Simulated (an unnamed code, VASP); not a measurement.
# Cross-check of B27P27H (start site: H_i (antibonding, by P)) between VASP and the unnamed code, part 2 of 2

One calculation is typed for both programs; each brings its own data sets. How far apart do they land? Of the first pair: The structure shown is the start of the unnamed-code relaxation below; VASP solves that cell, so the two are compared at the walk's first step.

VASP 6.6.1 and the unnamed code.

So far. Step 3 (VASP: single point, r2SCAN, start cell, pair 1): The run ends at a pressure of -11.80 GPa, with forces up to 1.7 eV/Å.

## (6) VASP: single point, r2SCAN, relaxed atoms in a fixed cell, pair 2

Level of this step: r2SCAN, spin-polarised from a ferromagnetic start; plane waves and PAW (B, P, H) (VASP).

The same cell, functional and mesh now go to VASP, with its own data sets.

The input, INCAR:

```
SYSTEM = B27P27H
PREC = Accurate
ENCUT = 460
EDIFF = 1E-06
NELM = 200
ISMEAR = 0
SIGMA = 0.01
LREAL = Auto
ALGO = Normal
METAGGA = R2SCAN
LASPH = .TRUE.
NBANDS = 152
ISPIN = 2
MAGMOM = 0 0 0 0 0 0.01 0 0.01 0.03 0 0 0.02 0 0.01 0.03 0.02 0.03 0.09 0 0 0 0 0 0 0 0 0.02 0 0 0 0 0 0 0 0 -0 0 0 -0 0 0 -0 -0 -0 -0 -0 0 0 0 0 0 0 0 -0 0.3
LORBIT = 11
LWAVE = .FALSE.
LCHARG = .FALSE.
ISIF = 2
ISYM = 0
NUPDOWN = 1
GGA_COMPAT = .FALSE.
LMIXTAU = .TRUE.
KPAR = 4
```

The input, POSCAR:

```
B27P27H
1.0
    0.0000000000      7.0086929100      7.0086929100
    7.0086929100      0.0000000000      7.0086929100
    7.0086929100      7.0086929100      0.0000000000
B P H
27 27 1
Direct
    0.9996342622      0.0011033765      0.0000941763
    0.9996708744      0.0010360683      0.3334389648
    0.9995063093      0.0012100304      0.6668624602
    0.9996699910      0.3344507869      0.0000239589
    0.9997775791      0.3345597500      0.3335476639
    0.9991327519      0.3339126938      0.6676924972
    0.9995062401      0.6678736474      0.0001984313
    0.9991337496      0.6687013318      0.3329067457
    0.9950161726      0.6704101339      0.6693959986
    0.3329665145      0.0009587644      0.9999530326
    0.3330912623      0.0012135556      0.3332723256
    0.3330358673      0.9999409937      0.6668038494
    0.3330917937      0.3342870801      0.0001992099
    0.3339190469      0.3339157316      0.3329061357
    0.3356372577      0.3297835910      0.6694015302
    0.3330331005      0.6678146463      0.9989387723
    0.3356330527      0.6704063983      0.3287875535
    0.3335889934      0.6683711103      0.6673585966
    0.6662954295      0.0010797412      0.0000666340
    0.6663236156      0.0011062402      0.3334006872
    0.6661836003      0.0009600012      0.6667348067
    0.6663221876      0.3344153421      0.0000944980
    0.6662566738      0.3344522869      0.3334399477
    0.6664293262      0.3342855829      0.6668631839
    0.6661854935      0.6677478147      0.9999477483
    0.6664314075      0.6678750940      0.3332722838
    0.6651635554      0.6678140133      0.6668029428
    0.2497981405      0.2511044685      0.2500918572
    0.2502320651      0.2494422402      0.5840057301
    0.2499086561      0.2503074407      0.9175691907
    0.2502324603      0.5850128339      0.2484422600
    0.2472291953      0.5819974316      0.5809877299
    0.2495086746      0.5842888630      0.9161527738
    0.2499097036      0.9185749811      0.2492998022
    0.2495080474      0.9171615547      0.5832747837
    0.2495913270      0.9174400509      0.9164301808
    0.5831848027      0.2509033895      0.2498925997
    0.5838011162      0.2503061891      0.5836785497
    0.5829956657      0.2510010763      0.9167675097
    0.5837981425      0.5846904476      0.2492973994
    0.5823816142      0.5842902227      0.5832753597
    0.5826608974      0.5843714247      0.9164292031
    0.5829967084      0.9177782220      0.2499886958
    0.5826624270      0.9174398554      0.5833587020
    0.5828978282      0.9176782112      0.9166664730
    0.9163519235      0.2511318676      0.2501196336
    0.9163214534      0.2511017166      0.5835695528
    0.9161206637      0.2509013439      0.9169573608
    0.9163231201      0.5845798605      0.2500906615
    0.9146635950      0.5850111857      0.5840047848
    0.9155331512      0.5846867826      0.9175668752
    0.9161213969      0.9179676311      0.2498925885
    0.9155314748      0.9185773863      0.5836780044
    0.9162188787      0.9177778669      0.9167666120
    0.1778143965      0.5125797513      0.5116953317
```

The input, KPOINTS:

```
Points of the shifted mesh
8
Reciprocal
 0.2500000000  0.2500000000  0.2500000000 1
 0.2500000000  0.2500000000  0.7500000000 1
 0.2500000000  0.7500000000  0.2500000000 1
 0.2500000000  0.7500000000  0.7500000000 1
 0.7500000000  0.2500000000  0.2500000000 1
 0.7500000000  0.2500000000  0.7500000000 1
 0.7500000000  0.7500000000  0.2500000000 1
 0.7500000000  0.7500000000  0.7500000000 1
```

Potentials, in the order of the species: B, P and H (PBE family, release 64).

On the command line:

```bash
> mpirun -np 8 vasp_std
```

Output:

```text
[banner, memory and clock lines left out]
running    8 mpi-ranks, on    1 nodes
[...]
[... a notice as in an earlier step ...]

 [... a notice as in an earlier step ...]

 LDA part: xc-table for (None), standard interpolation
 POSCAR, INCAR and KPOINTS ok, starting setup
[...]
entering main loop
       N       E                     dE             d eps       ncg     rms          rms(c)
DAV:   1     0.487842749735E+03    0.48784E+03   -0.89700E+04  4864   0.118E+03
DAV:   2    -0.449779589782E+03   -0.93762E+03   -0.88595E+03  5912   0.210E+02
DAV:   3    -0.511373836216E+03   -0.61594E+02   -0.60692E+02  6064   0.505E+01
DAV:   4    -0.512750433547E+03   -0.13766E+01   -0.13666E+01  6152   0.800E+00
[...]
DAV:  18    -0.465466443496E+03   -0.11962E-04   -0.86674E-06  5344   0.950E-03    0.364E-03
DAV:  19    -0.465466446944E+03   -0.34483E-05   -0.12676E-06  3808   0.321E-03    0.203E-03
DAV:  20    -0.465466446697E+03    0.24659E-06   -0.23558E-07  3104   0.126E-03
   1 F= -.46546645E+03 E0= -.46546645E+03  d E =-.112004E-13  mag=     1.0000
```

From OUTCAR (step 6):

```text
  FREE ENERGIE OF THE ION-ELECTRON SYSTEM (eV)
  ---------------------------------------------------
  free  energy   TOTEN  =      -465.4664466973 eV

  energy  without entropy=     -465.4664466973  energy(sigma->0) =     -465.46644670

 magnetization (x)
# of ion       s       p       d       tot
------------------------------------------
    1        0.000   0.000   0.000   0.001
    2        0.002   0.001   0.000   0.002
    3        0.000   0.001   0.000   0.001
    4        0.002   0.001   0.000   0.002
    5        0.001   0.000   0.000   0.001
    6        0.003   0.005   0.000   0.008
    7        0.000   0.001   0.000   0.001
    8        0.003   0.005   0.000   0.008
    9        0.010   0.023   0.000   0.033
   10        0.001   0.002   0.000   0.004
   11        0.000   0.001   0.000   0.001
   12        0.005   0.017   0.000   0.022
   13        0.000   0.001   0.000   0.001
[...]
--------------------------------------------------
tot          0.325   0.198   0.000   0.523

[... 1 part as in an earlier step ...]
```

The run ends at a pressure of -12.53 GPa, with forces up to 0.011 eV/Å.

## (7) Comparison

What differs besides the data sets and the points named for the pairs above, as far as they apply: site moments are counted in spheres of each program's own size. Total energies have different zeros and are not compared.

Both answers:

| quantity | unnamed code | VASP | difference |
| --- | --- | --- | --- |
| total moment, fixed by the input (μB) | 1.00 | 1.00 | 0.00 |
| moment on H55 (μB) | 0.30 | 0.22 | +0.08 |
| moment on B18 (μB) | 0.09 | 0.10 | -0.01 |

The largest component of a force difference here is 5 meV/Å.

## (8) Summary of results

| Item | Value |
| --- | --- |
| r.m.s. force difference (single point, r2SCAN, start cell, pair 1) | 0.81 % of the r.m.s. force |
| difference in moment on H55 (single point, r2SCAN, relaxed atoms in a fixed cell, pair 2) | 0.079 μB |

In words: The r.m.s. force difference is 0.81 % of the r.m.s. force (single point, r2SCAN, start cell, pair 1), within the 3 % picked in this series as the mark of a large difference. Such differences can come from data sets, numerical settings and the points named under the comparisons, not from the functional's error against experiment.

[Lines on the potential files, build, host, timing and source positions are cut from VASP's logs without a mark.]

[Logs are printed without paths, hosts, clocks, repeated set-up lines and the standing remarks that a program may print on its own settings, such as how far it seeks lower states.]

[Hosts, paths, dates, database ids (printed as entryN), source tags and the programs' standing remarks are cut or masked in the printed files.]

[VASP runs that did not converge can be left out without a line of their own.]
